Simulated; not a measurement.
**Band table of ZnO**

```
Zn O
1.0
     3.24940    0.00000    0.00000
    -1.62470    2.81406    0.00000
     0.00000    0.00000    5.20380
Zn O
2 2
Direct
  0.33333 0.66667 0.00000
  0.66667 0.33333 0.50000
  0.33333 0.66667 0.38210
  0.66667 0.33333 0.88210
```

Atom numbers follow the list: Zn1, Zn2, O3, O4.

Structure: COD 9004178, as refined from experiment and not relaxed.

Theory: DFT, PBE, all-electron LAPW, scalar-relativistic.

Sampling and basis: a Γ-centred 8×8×5 k mesh, Fermi–Dirac smearing of 0.01 eV, basis error target 0.5 meV/atom, no spin polarisation.

Path points, in fractions of the reciprocal vectors: Γ (0.000, 0.000, 0.000), M (0.500, 0.000, 0.000), K (0.333, 0.333, 0.000), A (0.000, 0.000, 0.500), L (0.500, 0.000, 0.500), H (0.333, 0.333, 0.500). Levels in eV from the valence-band top; bands 11 to 32, counted from the lowest band of the run. The gap is 0.82 eV, direct at Γ.

```
# k(1/Å) point b11 b12 b13 b14 b15 b16 b17 b18 b19 b20 b21 b22 b23 b24 b25 b26 b27 b28 b29 b30 b31 b32
0.000 Γ -18.06 -17.33 -5.72 -5.72 -5.63 -5.58 -5.54 -5.54 -4.54 -4.54 -4.33 -4.33 -4.04 -0.78 -0.78 -0.09 0.00 0.00 0.82 5.22 8.27 12.87
0.140 - -18.04 -17.32 -5.74 -5.71 -5.62 -5.56 -5.53 -5.52 -4.55 -4.54 -4.33 -4.31 -4.05 -0.93 -0.84 -0.32 -0.12 -0.03 1.18 5.39 8.27 12.41
0.279 - -17.98 -17.30 -5.81 -5.67 -5.59 -5.55 -5.47 -5.45 -4.58 -4.55 -4.32 -4.26 -4.06 -1.33 -0.99 -0.80 -0.20 -0.11 1.82 5.85 8.26 11.47
0.419 - -17.88 -17.26 -5.89 -5.62 -5.60 -5.50 -5.38 -5.31 -4.61 -4.54 -4.32 -4.17 -4.08 -1.89 -1.27 -1.22 -0.33 -0.24 2.54 6.45 8.23 10.50
0.558 - -17.76 -17.22 -5.96 -5.62 -5.56 -5.42 -5.28 -5.13 -4.65 -4.52 -4.31 -4.13 -4.01 -2.48 -1.72 -1.49 -0.51 -0.40 3.28 7.05 8.18 9.64
0.698 - -17.63 -17.18 -6.00 -5.65 -5.51 -5.32 -5.16 -4.99 -4.66 -4.49 -4.30 -4.14 -3.88 -3.01 -2.15 -1.77 -0.73 -0.57 4.04 7.48 8.05 8.98
0.837 - -17.51 -17.16 -6.00 -5.68 -5.47 -5.21 -5.04 -4.96 -4.58 -4.44 -4.29 -4.10 -3.87 -3.33 -2.52 -2.02 -0.98 -0.72 4.78 7.64 7.73 8.63
0.977 - -17.42 -17.15 -5.96 -5.71 -5.45 -5.12 -4.99 -4.96 -4.52 -4.39 -4.29 -4.13 -3.88 -3.44 -2.76 -2.20 -1.18 -0.82 5.45 7.20 7.68 8.53
1.116 M -17.38 -17.16 -5.93 -5.73 -5.45 -5.07 -5.02 -4.93 -4.50 -4.37 -4.28 -4.21 -3.72 -3.58 -2.81 -2.27 -1.26 -0.86 5.80 6.89 7.66 8.51
1.197 - -17.38 -17.16 -5.92 -5.71 -5.45 -5.08 -5.01 -4.92 -4.50 -4.38 -4.28 -4.21 -3.72 -3.57 -2.82 -2.29 -1.28 -0.89 5.85 6.94 7.67 8.51
1.278 - -17.37 -17.16 -5.89 -5.66 -5.46 -5.11 -4.99 -4.90 -4.51 -4.40 -4.27 -4.22 -3.71 -3.54 -2.86 -2.36 -1.33 -0.97 5.99 7.07 7.68 8.52
1.358 - -17.35 -17.16 -5.86 -5.57 -5.47 -5.15 -4.97 -4.88 -4.51 -4.43 -4.26 -4.23 -3.70 -3.50 -2.97 -2.39 -1.41 -1.09 6.21 7.27 7.70 8.53
1.439 - -17.33 -17.16 -5.82 -5.48 -5.45 -5.19 -4.93 -4.86 -4.53 -4.46 -4.25 -4.25 -3.68 -3.46 -3.16 -2.37 -1.53 -1.22 6.48 7.48 7.72 8.53
1.519 - -17.30 -17.17 -5.78 -5.47 -5.30 -5.23 -4.88 -4.83 -4.54 -4.48 -4.29 -4.26 -3.67 -3.44 -3.39 -2.30 -1.65 -1.36 6.79 7.67 7.75 8.50
1.600 - -17.27 -17.18 -5.75 -5.44 -5.28 -5.15 -4.83 -4.79 -4.56 -4.50 -4.34 -4.31 -3.65 -3.59 -3.44 -2.19 -1.75 -1.51 7.10 7.76 7.80 8.40
1.680 - -17.24 -17.19 -5.74 -5.40 -5.32 -5.03 -4.76 -4.72 -4.59 -4.50 -4.41 -4.40 -3.72 -3.60 -3.47 -2.05 -1.81 -1.67 7.41 7.77 7.86 8.25
1.761 K -17.21 -17.21 -5.73 -5.36 -5.36 -4.99 -4.69 -4.69 -4.61 -4.48 -4.47 -4.47 -3.76 -3.54 -3.54 -1.90 -1.90 -1.76 7.71 7.71 7.77 8.17
1.922 - -17.28 -17.17 -5.74 -5.46 -5.29 -5.16 -4.84 -4.66 -4.63 -4.56 -4.30 -4.30 -3.73 -3.59 -3.30 -2.29 -1.61 -1.57 6.90 7.76 8.23 8.28
2.083 - -17.39 -17.15 -5.73 -5.65 -5.33 -5.29 -4.92 -4.82 -4.66 -4.51 -4.27 -4.02 -3.92 -3.20 -2.87 -2.66 -1.33 -1.22 5.90 7.75 8.51 8.57
2.244 - -17.53 -17.16 -5.83 -5.72 -5.41 -5.35 -5.03 -4.93 -4.67 -4.50 -4.29 -4.07 -3.82 -2.81 -2.77 -2.29 -1.00 -0.90 4.86 7.72 8.58 8.87
2.405 - -17.68 -17.19 -5.90 -5.69 -5.47 -5.45 -5.17 -5.05 -4.65 -4.52 -4.31 -4.12 -3.91 -2.53 -2.29 -1.72 -0.67 -0.62 3.86 7.44 8.33 9.43
2.567 - -17.83 -17.24 -5.89 -5.67 -5.53 -5.52 -5.32 -5.23 -4.62 -4.55 -4.31 -4.12 -4.06 -2.00 -1.74 -1.24 -0.39 -0.38 2.91 6.77 8.25 10.21
2.728 - -17.95 -17.29 -5.82 -5.68 -5.57 -5.55 -5.44 -5.41 -4.59 -4.55 -4.32 -4.23 -4.07 -1.44 -1.20 -0.86 -0.23 -0.17 2.04 6.03 8.25 11.21
2.889 - -18.04 -17.32 -5.75 -5.70 -5.61 -5.55 -5.53 -5.51 -4.55 -4.55 -4.33 -4.31 -4.05 -0.97 -0.86 -0.39 -0.13 -0.04 1.28 5.45 8.26 12.29
3.050 Γ -18.06 -17.33 -5.72 -5.72 -5.63 -5.58 -5.54 -5.54 -4.54 -4.54 -4.33 -4.33 -4.04 -0.78 -0.78 -0.09 0.00 0.00 0.82 5.22 8.27 12.87
3.126 - -18.06 -17.34 -5.72 -5.72 -5.64 -5.60 -5.54 -5.54 -4.54 -4.54 -4.33 -4.33 -3.99 -0.78 -0.78 -0.21 -0.01 -0.01 0.95 5.19 8.30 12.87
3.201 - -18.04 -17.36 -5.72 -5.72 -5.66 -5.66 -5.55 -5.55 -4.53 -4.53 -4.34 -4.34 -3.85 -0.75 -0.75 -0.45 -0.03 -0.03 1.23 5.09 8.38 12.87
3.276 - -18.01 -17.40 -5.73 -5.71 -5.71 -5.70 -5.56 -5.56 -4.52 -4.52 -4.34 -4.34 -3.65 -0.74 -0.72 -0.72 -0.06 -0.06 1.58 4.94 8.53 12.88
3.352 - -17.96 -17.45 -5.80 -5.74 -5.71 -5.71 -5.58 -5.58 -4.50 -4.50 -4.35 -4.35 -3.40 -1.03 -0.67 -0.67 -0.11 -0.11 1.95 4.73 8.73 12.37
3.427 - -17.91 -17.50 -5.85 -5.79 -5.70 -5.70 -5.60 -5.60 -4.48 -4.48 -4.36 -4.36 -3.13 -1.33 -0.61 -0.61 -0.17 -0.17 2.34 4.47 8.98 11.75
3.503 - -17.85 -17.57 -5.88 -5.83 -5.68 -5.68 -5.62 -5.62 -4.46 -4.46 -4.38 -4.38 -2.84 -1.63 -0.54 -0.54 -0.24 -0.24 2.73 4.17 9.30 11.16
3.578 - -17.78 -17.64 -5.89 -5.86 -5.67 -5.67 -5.64 -5.64 -4.44 -4.44 -4.39 -4.39 -2.54 -1.93 -0.46 -0.46 -0.31 -0.31 3.11 3.84 9.68 10.61
3.654 A -17.71 -17.71 -5.89 -5.89 -5.65 -5.65 -5.65 -5.65 -4.41 -4.41 -4.41 -4.41 -2.23 -2.23 -0.39 -0.39 -0.39 -0.39 3.48 3.48 10.12 10.12
3.793 - -17.69 -17.69 -5.91 -5.91 -5.64 -5.64 -5.64 -5.64 -4.42 -4.42 -4.41 -4.41 -2.23 -2.23 -0.50 -0.50 -0.43 -0.43 3.61 3.61 10.11 10.11
3.933 - -17.65 -17.65 -5.95 -5.95 -5.59 -5.59 -5.59 -5.59 -4.42 -4.42 -4.41 -4.41 -2.25 -2.25 -0.78 -0.78 -0.54 -0.54 3.94 3.94 10.05 10.05
4.072 - -17.57 -17.57 -6.00 -6.00 -5.53 -5.53 -5.52 -5.52 -4.42 -4.42 -4.41 -4.41 -2.34 -2.34 -1.09 -1.09 -0.72 -0.72 4.36 4.36 9.85 9.85
4.212 - -17.49 -17.49 -6.05 -6.05 -5.45 -5.45 -5.44 -5.44 -4.41 -4.41 -4.40 -4.40 -2.57 -2.57 -1.29 -1.29 -0.93 -0.93 4.80 4.80 9.48 9.48
4.351 - -17.40 -17.40 -6.09 -6.09 -5.36 -5.36 -5.36 -5.36 -4.40 -4.40 -4.38 -4.38 -2.93 -2.93 -1.36 -1.36 -1.15 -1.15 5.19 5.19 9.06 9.06
4.491 - -17.33 -17.33 -6.10 -6.10 -5.29 -5.29 -5.26 -5.26 -4.38 -4.38 -4.34 -4.34 -3.32 -3.32 -1.36 -1.36 -1.34 -1.34 5.50 5.50 8.73 8.73
4.631 - -17.28 -17.28 -6.11 -6.11 -5.24 -5.24 -5.18 -5.18 -4.36 -4.36 -4.29 -4.29 -3.63 -3.63 -1.47 -1.47 -1.35 -1.35 5.69 5.69 8.52 8.52
4.770 L -17.26 -17.26 -6.11 -6.11 -5.23 -5.23 -5.15 -5.15 -4.35 -4.35 -4.26 -4.26 -3.77 -3.77 -1.52 -1.52 -1.34 -1.34 5.75 5.75 8.45 8.45
4.851 - -17.26 -17.26 -6.09 -6.09 -5.23 -5.23 -5.14 -5.14 -4.36 -4.36 -4.24 -4.24 -3.77 -3.77 -1.58 -1.58 -1.32 -1.32 5.81 5.81 8.46 8.46
4.931 - -17.25 -17.25 -6.06 -6.06 -5.26 -5.26 -5.13 -5.13 -4.37 -4.37 -4.22 -4.22 -3.76 -3.76 -1.73 -1.73 -1.29 -1.29 5.96 5.96 8.47 8.47
5.012 - -17.24 -17.24 -6.01 -6.01 -5.29 -5.29 -5.11 -5.11 -4.39 -4.39 -4.18 -4.18 -3.75 -3.75 -1.92 -1.92 -1.26 -1.26 6.21 6.21 8.48 8.48
5.092 - -17.23 -17.23 -5.95 -5.95 -5.33 -5.33 -5.09 -5.09 -4.42 -4.42 -4.14 -4.14 -3.73 -3.73 -2.14 -2.14 -1.24 -1.24 6.52 6.52 8.49 8.49
5.173 - -17.22 -17.22 -5.87 -5.87 -5.38 -5.38 -5.05 -5.05 -4.45 -4.45 -4.10 -4.10 -3.72 -3.72 -2.36 -2.36 -1.23 -1.23 6.88 6.88 8.50 8.50
5.254 - -17.21 -17.21 -5.80 -5.80 -5.43 -5.43 -5.01 -5.01 -4.49 -4.49 -4.06 -4.06 -3.71 -3.71 -2.54 -2.54 -1.22 -1.22 7.26 7.26 8.48 8.48
5.334 - -17.21 -17.21 -5.74 -5.74 -5.47 -5.47 -4.98 -4.98 -4.52 -4.52 -4.03 -4.03 -3.70 -3.70 -2.67 -2.67 -1.21 -1.21 7.65 7.65 8.36 8.36
5.415 H -17.20 -17.20 -5.72 -5.72 -5.48 -5.48 -4.96 -4.96 -4.53 -4.53 -4.01 -4.01 -3.71 -3.71 -2.71 -2.71 -1.21 -1.21 8.03 8.03 8.05 8.05
5.576 - -17.22 -17.22 -5.79 -5.79 -5.44 -5.44 -5.03 -5.03 -4.48 -4.48 -4.08 -4.08 -3.64 -3.64 -2.56 -2.56 -1.22 -1.22 7.25 7.25 8.60 8.60
5.737 - -17.26 -17.26 -5.91 -5.91 -5.41 -5.41 -5.15 -5.15 -4.42 -4.42 -4.20 -4.20 -3.41 -3.41 -2.21 -2.21 -1.24 -1.24 6.50 6.50 8.81 8.81
5.898 - -17.34 -17.34 -5.99 -5.99 -5.43 -5.43 -5.25 -5.25 -4.40 -4.40 -4.31 -4.31 -3.08 -3.08 -1.78 -1.78 -1.26 -1.26 5.82 5.82 9.04 9.04
6.059 - -17.43 -17.43 -6.03 -6.03 -5.49 -5.49 -5.34 -5.34 -4.41 -4.41 -4.37 -4.37 -2.71 -2.71 -1.39 -1.39 -1.19 -1.19 5.20 5.20 9.37 9.37
6.220 - -17.54 -17.54 -6.01 -6.01 -5.55 -5.55 -5.45 -5.45 -4.42 -4.42 -4.40 -4.40 -2.41 -2.41 -1.17 -1.17 -0.89 -0.89 4.61 4.61 9.75 9.75
6.382 - -17.63 -17.63 -5.96 -5.96 -5.60 -5.60 -5.55 -5.55 -4.42 -4.42 -4.41 -4.41 -2.27 -2.27 -0.87 -0.87 -0.61 -0.61 4.07 4.07 10.01 10.01
6.543 - -17.69 -17.69 -5.91 -5.91 -5.64 -5.64 -5.63 -5.63 -4.42 -4.42 -4.41 -4.41 -2.23 -2.23 -0.53 -0.53 -0.44 -0.44 3.65 3.65 10.10 10.10
6.704 A -17.71 -17.71 -5.89 -5.89 -5.65 -5.65 -5.65 -5.65 -4.41 -4.41 -4.41 -4.41 -2.23 -2.23 -0.39 -0.39 -0.39 -0.39 3.48 3.48 10.12 10.12
```

The run behind this (4 atoms in its input) took 38 s of wall time on one thread (processor not recorded). The program was a development build.
